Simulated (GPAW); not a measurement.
Runs of GPAW 26.7.0 on HfS2. The structure is trigonal, space group P-3m1 (No. 164). The conventional cell has a = 3.640 Å, b = 3.640 Å, c = 6.056 Å, α = 90.00°, β = 90.00°, γ = 120.00°. Hf (site symmetry -3m) has 6 S at 2.54 Å as nearest neighbours. Around S (site symmetry 3m) lie 3 Hf at 2.54 Å. The cell is a database's computed one.

```tsv
task	level	potentials or basis	k mesh	smearing	maxiter	convergence	response ecut	response k mesh	response bands	mesh quality	gap on the mesh (eV)	pressure (GPa)	largest force (eV/Å)
single point	LDA	the program's PAW data sets (release 1.2.1) made for this functional, pw	7 × 7 × 4	fermi-dirac 0.05 eV	120	default	-	-	-	not flagged	1.08	(a)	0.21
dielectric tensor	PBE	GPAW PAW data sets (gpaw-data 1.2.1), pw	7 × 7 × 4	fermi-dirac 0.001 eV	150	-	80 eV	16 × 16 × 9	42	not flagged	1.24	-	-
single point	PBE	GPAW PAW data sets (gpaw-data 1.2.1), pw	7 × 7 × 4	fermi-dirac 0.05 eV	120	default	-	-	-	not flagged	1.24	2.0	0.24
dielectric tensor	LDA	the program's PAW data sets (release 1.2.1) made for this functional, pw	7 × 7 × 4	fermi-dirac 0.001 eV	150	-	80 eV	16 × 16 × 9	42	not flagged	1.08	-	-
```

Alike in all rows: no spin polarisation; cell as given; cutoff (eV) 450.

Task: Estimate the missing entries.

Result: (a) -4.0.

Caveats: spin-orbit coupling is left out, which moves the levels of the heavy elements; an odd mesh through Γ misses points on the zone boundary, where band edges often lie; the cutoff is short for stress and forces, so pressures can be off by a GPa or more (some runs); the long-wavelength limit can be off by several per cent where d states take part (some runs); this functional lacks dispersion, which binds the layers, so the pressure and a relaxed spacing across them are unreliable (some runs).

A k mesh can miss the band edges, and the runs leave out spin-orbit coupling on Hf.

Time and hardware: 4 timed runs behind this (inputs of 3 atoms) took 14 s to 10 min of wall time each, on one thread of Arm Neoverse V2. For example: LDA single point, 14 s; PBE single point, 17 s. This isn't a like-for-like benchmark. The hosts were shared with other jobs.
